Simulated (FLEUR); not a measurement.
ErAs in FLEUR: convergence with k mesh

The system is ErAs.

```
CELL_PARAMETERS angstrom
0.00000 2.86600 2.86600
2.86600 0.00000 2.86600
2.86600 2.86600 0.00000
ATOMIC_POSITIONS crystal
Er 0.00000 0.00000 0.00000
As 0.50000 0.50000 0.50000
```

| Item | Value |
| --- | --- |
| Program | FLEUR MaX-R8.1 (later development tree) |
| Task | convergence study |
| Functional | LDA |
| Potentials or basis | all-electron |
| Basis | FLAPW |
| Kmax | 4.3 1/bohr |
| k mesh | 2 × 2 × 2 |
| Occupations | fermi-dirac, width 0.05 eV |
| Spin | collinear spin, ferromagnetic start |
| Starting moments | [3.001, 0.0] μB |

These are the settings of the first run; the series varies k mesh, with any setting tied to it.

Hardware: 1 thread of Intel(R) Xeon(R) 6975P-C (Granite Rapids) (shared host).

```
      k mesh  energy less the tightest run, at zero smearing (meV/atom)  largest site moment (μB)  SCF cycles  CPU time (s)  peak memory (GiB)
   2 × 2 × 2                                                     395.57                      2.60          43            46               0.07
   3 × 3 × 3                                                      51.96                      2.55          34            43               0.07
   4 × 4 × 4                                                      10.38                      2.56          39            79               0.07
   6 × 6 × 6                                                      -0.07                      2.58          38           140               0.07
   7 × 7 × 7                                                      -0.64                      2.61          34           150               0.07
   8 × 8 × 8                                                       1.29                      2.61          34           210               0.08
10 × 10 × 10                                                       0.04                      2.61          32           310               0.08
12 × 12 × 12                                                       0.00                      2.61          34           490               0.09
```

Against the tightest run, the energy stays within 1 meV/atom from 10 × 10 × 10 on; the largest site moment stays within 0.02 μB from 7 × 7 × 7 on. Meshes of other sizes hit other points, so gaps and Fermi surfaces needn't settle smoothly. The tightest run that finished is the yardstick and may itself not be fully converged.

Caveat, for the tightest run too: the magnetic or orbital state may not be the lowest; spin-orbit coupling is left out, which moves the levels of the heavy elements; without U or exact exchange the f levels are misplaced, which can close gaps and shift moments and volumes. The state reached can hang on the start; a lower one may exist.
